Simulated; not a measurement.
CsI:

```
CELL_PARAMETERS angstrom
0.00000 3.90508 3.90508
3.90508 0.00000 3.90508
3.90508 3.90508 0.00000
ATOMIC_POSITIONS crystal
Cs 0.00000 0.00000 0.00000
I 0.50000 0.50000 0.50000
```

The cell comes from a database or a generator and needn't be the stable form of this composition.

Base run:

| Quantity | Value |
| --- | --- |
| Program | unnamed code |
| Functional | LDA |
| Potentials or basis | all-electron LAPW, scalar-relativistic |
| Cutoff | 93 eV |
| Density cutoff | 373 eV |
| Basis error allowed | 0.001 eV/atom |
| k mesh | 6 × 6 × 6 |
| Occupations | fermi-dirac, width 0.05 eV |
| Spin | no spin polarisation |

Its results: band gap on the k mesh 3.54 eV, direct; pressure -1.3 GPa.

Problem. The run is repeated on the same cell with these changes: functional from LDA to PBEsol. What comes out?

Solution. Band gap on the k mesh 3.79 eV, direct; pressure -0.6 GPa.

PBEsol binds less tightly than LDA, so the same cell stands under more pressure.

Caveats: spin-orbit coupling is left out, which moves the levels of the heavy elements.

Not every run made on this cell is shown here.

Wall times with 2 atoms in the input: PBEsol band structure, 7.7 s; LDA band structure, 9.2 s. They ran on one thread of Arm Neoverse V2. Each time covers all that its run computed. The hosts were shared, and the program was a development build.
